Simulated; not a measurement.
## CsPbF₃: how the free axis answers a strain

CsPbF₃, Pm-3m, a = 4.905 Å. The structure is a COD entry; whether it is the stable form wasn't checked. The program: PBE, PAW, 420 eV, Γ-centred 6×6×6 mesh on 5 atoms, Gaussian smearing 0.02 eV; no spin polarisation. Series: uniaxial strain along c, with a, b and atoms relaxed; x is the strain in per cent. y is the change of a in per cent of 4.905 Å.

| x (%) | y (%) |
| --- | --- |
| -3.0 | 0.63 |
| -2.0 | 0.42 |
| -1.0 | 0.21 |
| 0.0 | 0.00 |
| 1.0 | -0.17 |
| 2.0 | -0.37 |
| 3.0 | ? |

Problem. Fit y = c1 x + c2 x² to the other rows, say what c1 measures, and predict the missing y.

Solution. Least squares on the rows shown. y = −0.1945 x + 0.005728 x². So −c1 = 0.195 is Poisson's ratio for this pair of axes. At x = 3.0 the fit asked for gives -0.53 %. The run gave -0.53 %, the same to the digits shown.

Spin–orbit coupling is left out, which can shift energies with elements as heavy as these.

Symmetry holds off the tilts and polar distortions that many cubic perovskites undergo.

Cost: 14 of the runs behind this (inputs of 5 atoms) took 3.7 s to 2.5 min of wall time each (median 14 s), on one thread of AMD EPYC 7R43 (Zen 3) or Intel Xeon Platinum 8488C (Sapphire Rapids). The hosts were shared, and the program was a development build.
